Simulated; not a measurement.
**LaHg: pressure against volume**

Aim: scale the cell of LaHg up and down at fixed shape and fractional positions, and get the equilibrium volume and bulk modulus with LAPW, PAW and all-electron datasets made for the crystal.

Method: DFT PBE, scalar-relativistic.

## Step 1: Starting point

Symmetry: Pm-3m, No. 221, cubic system. The conventional cell has a = 3.837 Å, b = 3.837 Å, c = 3.837 Å, α = 90.00°, β = 90.00°, γ = 90.00°. Around La (site symmetry m-3m) lie 8 Hg at 3.32 Å. Hg (site symmetry m-3m) has 8 La at 3.32 Å as nearest neighbours.

Coordinates:

```
CELL_PARAMETERS angstrom
3.83700 0.00000 0.00000
0.00000 3.83700 0.00000
0.00000 0.00000 3.83700
ATOMIC_POSITIONS crystal
La 0.50000 0.50000 0.50000
Hg 0.00000 0.00000 0.00000
```

The structure is an experimental refinement, used without relaxation.

Atoms are numbered in the order of the input: La1, Hg2.

## Step 2: Volume × 0.9405, LAPW

File input.yaml:

```yaml
crystal:
  lattice:
    - [3.7593382122, 0.0, 0.0]
    - [0.0, 3.7593382122, 0.0]
    - [0.0, 0.0, 3.7593382122]
  atoms:
    - { symbol: La, position: [0.5, 0.5, 0.5] }
    - { symbol: Hg, position: [0.0, 0.0, 0.0] }
kpoints:
  mp_grid: { grid: [11, 11, 11] }
scf:
  occupations: { method: fermi_dirac, width: 0.03 }
hamiltonian:
  xc: pbe
  pseudopotentials: { kind: all_electron, lapw: { basis_error: 0.00025 } }
output:
  forces: true
  stress: true
  eigenvalues: true
```

Standard output, cut to the lines that bear on the results:

```text
LAPW: plane waves up to 7.188 Å⁻¹, error target 2.5e-4 eV per atom; small_component_spin mean_spin; La in spheres of 1.562 Å, 29 of its electrons in bands, Dirac shells []; Hg in spheres of 1.694 Å, 34 of its electrons in bands, Dirac shells []
[...]
Pseudopotentials: kind: all_electron
Pseudopotential: La, LAPW, valence charge 29, Koelling and Harmon's equation, gaussian nucleus
Pseudopotential: Hg, LAPW, valence charge 34, Koelling and Harmon's equation, gaussian nucleus
Functional definition: PBE
[...]
Crystal: 2 atoms, lattice volume = 53.129 Å³
Basis set: ecut = 196.87534422246208 eV, 341 PW (Γ), exchange–correlation at level 2
Bands: 38, of which v1, the nominal top of the filled ones, is band 32 counted from 1 (31 counted from 0)
Symmetry: 48 space group operations
Space group: Pm-3m (ITA 221), of the structure as read, at distance tolerance 3.8e-5 Å
k-points: 56 of 1331
[...]
SCF iter   1: F=—  HF=-764939.506486 eV  |F-HF|=—  |Δ(HF+E_count)|=         —  Δρ=1.68e-2  dr2=3.44e-1  ethr=5.45e-4  ⟨swp⟩=2.2  Hψ=13189  notcnv=0
[...]
the basis was enlarged: its passes take 350.8 KiB over the memory plan, 1 of 1 planned eigensolver slots
[...]
SCF iter  10: F=-764938.910798 eV  HF=-764938.910798 eV  |F-HF|=9.17e-8  |Δ(HF+E_count)|=   7.99e-8  Δρ=9.12e-6  dr2=9.39e-8  ethr=7.55e-10  ⟨swp⟩=2.6  Hψ=6650  notcnv=0
[...]
SCF converged after 10 iterations
Free energy (F): -764938.910798 eV
[...]
E sigma→0 (E₀):  -764938.905643 eV
Entropy (-TS):   -0.010310 eV (-5.155 meV/atom)
Fermi energy:    18.511492 eV
[...]
--- Forces (eV/Å), atoms counted from 1 ---
  atom   1  La    -0.00000000     0.00000000     0.00000000
  atom   2  Hg     0.00000000     0.00000000     0.00000000
[...]
--- Stress (GPa, compression-positive) ---
        7.881080       0.000000       0.000000
        0.000000       7.881080       0.000000
        0.000000       0.000000       7.881080
  P = ⅓ Tr σ = 7.8811 GPa (78.811 kbar)
--- Band table (eV; the first three rows and the last of 56) ---
[...]
```

It took 24 s on 1 thread, shared host.

This run gives: pressure 7.88 GPa; no gap.

## Step 3: Volume × 0.9405, PAW

input.yaml: that of step 2 with these lines changed.

```diff
@@ -14,3 +14,3 @@
   xc: pbe
-  pseudopotentials: { kind: all_electron, lapw: { basis_error: 0.00025 } }
+  pseudopotentials: { kind: paw }
 output:
@@ -19 +19,2 @@
   eigenvalues: true
+  efg: { contact_densities: true }
```

Standard output, cut to the lines that bear on the results:

```text
La, Hg: output.efg is read without spin–orbit coupling, which moves field gradients at and beside such atoms by some per cent and up to a factor of two; PAW files take it under magnetization.noncollinear and magnetization.spin_orbit
[...]
Pseudopotentials: kind: paw
Pseudopotential: La, paw, valence charge 11, recommended cutoff 420 eV (normal)
Pseudopotential: Hg, paw, valence charge 20, recommended cutoff 420 eV (normal)
[... 1 set-up line as earlier in the session ...]
[...]
Crystal: 2 atoms, lattice volume = 53.129 Å³
Basis set: ecut = 420 eV, 1021 PW (Γ), exchange–correlation on 54×54×54 points (8 copies of the dense FFT grid, shifted against one another)
Bands: 20, of which v1, the nominal top of the filled ones, is band 16 counted from 1 (15 counted from 0)
[... 2 set-up lines as earlier in the session ...]
k-points: 56 of 1331
[...]
  atom   2  Hg     0.00000000    -0.00000000     0.00000000
[...]
--- Stress (GPa, compression-positive) ---
        7.861666       0.000000       0.000000
        0.000000       7.861666       0.000000
        0.000000       0.000000       7.861666
  P = ⅓ Tr σ = 7.8617 GPa (78.617 kbar)
--- PAW observables at the nuclei: V_zz in 10²¹ V/m², potentials from the cell's mean, atoms counted from 1 ---
  atom   1  La V_zz =    -0.000000   η = 0.0000   by run symmetry: forbidden
            electrostatic potential = -9880.506715 V   contact ρ = 2247098.729173 e/Å³
  atom   2  Hg V_zz =    +0.000000   η = 0.0000   by run symmetry: forbidden
            electrostatic potential = -16795.637883 V   contact ρ = 14129662.384081 e/Å³
--- Band table (eV; the first three rows and the last of 56) ---
  k-point 0: bands = ["-100.5517", "-48.9690", "-48.9690", "-48.9690", "-17.9247", "-1.3321", "-1.3321", "-1.3321", "7.0979", "7.0979", "7.6248", "7.6248", "7.6248", "7.7080", "14.9506", "14.9506", "16.6078", "16.6078", "16.6078", "16.7144"]
[...]
```

Wall time 6 s (1 thread, shared host).

Read from it: pressure 7.86 GPa; no gap.

## Step 4: Volume × 0.9405, crystal datasets

input.yaml: that of step 3 with these lines changed.

```diff
@@ -14,3 +14,3 @@
   xc: pbe
-  pseudopotentials: { kind: paw }
+  pseudopotentials: { kind: all_electron, datasets: crystal }
 output:
```

Standard output, cut to the lines that bear on the results:

```text
[...]
band count auto-derived: 24 (N_el = 23.0; filled up to band 12; 16 by the electrons, moments and atoms)
La, Hg: output.efg is read without spin–orbit coupling, which moves field gradients at and beside such atoms by some per cent and up to a factor of two; PAW files take it under magnetization.noncollinear and magnetization.spin_orbit
[...]
[... 1 set-up line as earlier in the session ...]
Pseudopotential: La, paw, valence charge 11, recommended cutoff 260 eV (normal), Koelling and Harmon's equation, gaussian nucleus
Pseudopotential: Hg, paw, valence charge 12, recommended cutoff 260 eV (normal), Koelling and Harmon's equation, gaussian nucleus
[... 1 set-up line as earlier in the session ...]
[...]
Crystal: 2 atoms, lattice volume = 53.129 Å³
Basis set: ecut = 260 eV, 485 PW (Γ), exchange–correlation on 40×40×40 points (8 copies of the dense FFT grid, shifted against one another)
[...]
Fermi energy:    18.511596 eV
[...]
  The terms above E_closure are by the made datasets' own strengths, without shells solved beside the bands.
--- Forces (eV/Å), atoms counted from 1 ---
  atom   1  La     0.00000000    -0.00000000     0.00000000
  atom   2  Hg    -0.00000000     0.00000000    -0.00000000
[...]
--- Stress (GPa, compression-positive) ---
        7.882413       0.000000       0.000000
       -0.000000       7.882413       0.000000
        0.000000       0.000000       7.882413
  P = ⅓ Tr σ = 7.8824 GPa (78.824 kbar)
--- PAW observables at the nuclei: V_zz in 10²¹ V/m², potentials from the cell's mean, atoms counted from 1 ---
  atom   1  La V_zz =    -0.000000   η = 0.0000   by run symmetry: forbidden
            electrostatic potential = -9880.644351 V   contact ρ = 2246671.297592 e/Å³
  atom   2  Hg V_zz =    +0.000000   η = 0.0000   by run symmetry: forbidden
            electrostatic potential = -16795.607097 V   contact ρ = 14120940.089932 e/Å³
--- Band table (eV; the first three rows and the last of 56) ---
[... band rows left out ...]
[...]
```

Wall time 11 s (1 thread, shared host).

Result: pressure 7.88 GPa; no gap.

## Step 5: Volume × 0.98, LAPW

File input.yaml:

```yaml
crystal:
  lattice:
    - [3.8112475462, 0.0, 0.0]
    - [0.0, 3.8112475462, 0.0]
    - [0.0, 0.0, 3.8112475462]
  atoms:
    - { symbol: La, position: [0.5, 0.5, 0.5] }
    - { symbol: Hg, position: [0.0, 0.0, 0.0] }
kpoints:
  mp_grid: { grid: [11, 11, 11] }
scf:
  occupations: { method: fermi_dirac, width: 0.03 }
hamiltonian:
  xc: pbe
  pseudopotentials: { kind: all_electron, lapw: { basis_error: 0.00025 } }
output:
  forces: true
  stress: true
  eigenvalues: true
```

Standard output, cut to the lines that bear on the results:

```text
LAPW: plane waves up to 7.082 Å⁻¹, error target 2.5e-4 eV per atom; small_component_spin mean_spin; La in spheres of 1.586 Å, 29 of its electrons in bands, Dirac shells []; Hg in spheres of 1.715 Å, 34 of its electrons in bands, Dirac shells []
[...]
[... 4 set-up lines as earlier in the session ...]
[...]
Crystal: 2 atoms, lattice volume = 55.361 Å³
Basis set: ecut = 191.11417369755938 eV, 341 PW (Γ), exchange–correlation at level 2
Bands: 38, of which v1, the nominal top of the filled ones, is band 32 counted from 1 (31 counted from 0)
[... 2 set-up lines as earlier in the session ...]
k-points: 56 of 1331
[...]
SCF iter   1: F=—  HF=-764939.539554 eV  |F-HF|=—  |Δ(HF+E_count)|=         —  Δρ=1.51e-2  dr2=2.93e-1  ethr=4.65e-4  ⟨swp⟩=2.2  Hψ=13200  notcnv=0
[...]
the basis was enlarged: its passes take 350.8 KiB over the memory plan, 1 of 1 planned eigensolver slots
[...]
SCF iter  11: F=-764938.998328 eV  HF=-764938.998328 eV  |F-HF|=2.77e-8  |Δ(HF+E_count)|=   3.86e-8  Δρ=2.78e-6  dr2=6.46e-9  ethr=2.06e-10  ⟨swp⟩=2.0  Hψ=6717  notcnv=0
[...]
SCF converged after 11 iterations
Free energy (F): -764938.998328 eV
[...]
E sigma→0 (E₀):  -764938.992722 eV
Entropy (-TS):   -0.011212 eV (-5.606 meV/atom)
Fermi energy:    17.663316 eV
[...]
--- Forces (eV/Å), atoms counted from 1 ---
  atom   1  La    -0.00000000     0.00000000    -0.00000000
  atom   2  Hg    -0.00000000    -0.00000000     0.00000000
[...]
--- Stress (GPa, compression-positive) ---
        4.791608       0.000000       0.000000
        0.000000       4.791608       0.000000
        0.000000       0.000000       4.791608
  P = ⅓ Tr σ = 4.7916 GPa (47.916 kbar)
--- Band table (eV; the first three rows and the last of 56) ---
[...]
```

Wall time 27 s (1 thread, shared host).

Read from it: pressure 4.79 GPa; no gap.

## Step 6: Volume × 0.98, PAW

input.yaml: that of step 5 with these lines changed.

```diff
@@ -14,3 +14,3 @@
   xc: pbe
-  pseudopotentials: { kind: all_electron, lapw: { basis_error: 0.00025 } }
+  pseudopotentials: { kind: paw }
 output:
@@ -19 +19,2 @@
   eigenvalues: true
+  efg: { contact_densities: true }
```

Standard output, cut to the lines that bear on the results:

```text
La, Hg: output.efg is read without spin–orbit coupling, which moves field gradients at and beside such atoms by some per cent and up to a factor of two; PAW files take it under magnetization.noncollinear and magnetization.spin_orbit
[...]
[... 4 set-up lines as earlier in the session ...]
[...]
Crystal: 2 atoms, lattice volume = 55.361 Å³
Basis set: ecut = 420 eV, 1045 PW (Γ), exchange–correlation on 54×54×54 points (8 copies of the dense FFT grid, shifted against one another)
Bands: 20, of which v1, the nominal top of the filled ones, is band 16 counted from 1 (15 counted from 0)
[... 2 set-up lines as earlier in the session ...]
k-points: 56 of 1331
[...]
  atom   2  Hg     0.00000000     0.00000000     0.00000000
[...]
--- Stress (GPa, compression-positive) ---
        4.775402      -0.000000       0.000000
       -0.000000       4.775402      -0.000000
        0.000000      -0.000000       4.775402
  P = ⅓ Tr σ = 4.7754 GPa (47.754 kbar)
--- PAW observables at the nuclei: V_zz in 10²¹ V/m², potentials from the cell's mean, atoms counted from 1 ---
  atom   1  La V_zz =    -0.000000   η = 0.0000   by run symmetry: forbidden
            electrostatic potential = -9879.504618 V   contact ρ = 2247097.008078 e/Å³
  atom   2  Hg V_zz =    -0.000000   η = 0.0000   by run symmetry: forbidden
            electrostatic potential = -16794.868443 V   contact ρ = 14129645.711285 e/Å³
--- Band table (eV; the first three rows and the last of 56) ---
  k-point 0: bands = ["-101.1586", "-49.5748", "-49.5748", "-49.5748", "-18.7186", "-2.1448", "-2.1448", "-2.1448", "6.5567", "6.5567", "7.0277", "7.0277", "7.0277", "7.1545", "14.2483", "14.2483", "15.8046", "15.8046", "15.8046", "15.9089"]
[...]
```

Run time: 5.9 s. Hardware: 1 thread, shared host.

This run gives: pressure 4.78 GPa; no gap.

[end of part 1 of 2]
